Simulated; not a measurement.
Computed with DFT PBE, scalar-relativistic, plane waves, PAW. Settings: cutoff 420 eV, Γ-centred meshes no coarser than 0.19 Å⁻¹ for metals and 0.3 Å⁻¹ for insulators (2π included), Gaussian smearing.

Temperature and zero-point effects are left out. Larger cells and other orderings weren't all tried, so the list isn't exhaustive. For metals, differences of a few meV/atom aren't resolved. No run is spin-polarised.

4 distinct structures were compared, and only named types are asked about.

Problem. Which is lower for TiNb, the zinc blende or the caesium chloride structure, and by how much?

Solution. The caesium chloride structure, by 2398 meV/atom. It takes 17.4 Å³/atom against 23.9.

Cost: 7 of the runs behind this (PBE cell relaxation) took 5.4 s to 3.7 min of wall time each (median 51 s), on 1 to 4 threads of various Arm Neoverse and Intel Xeon processors (where recorded). Some shared hosts; development build.
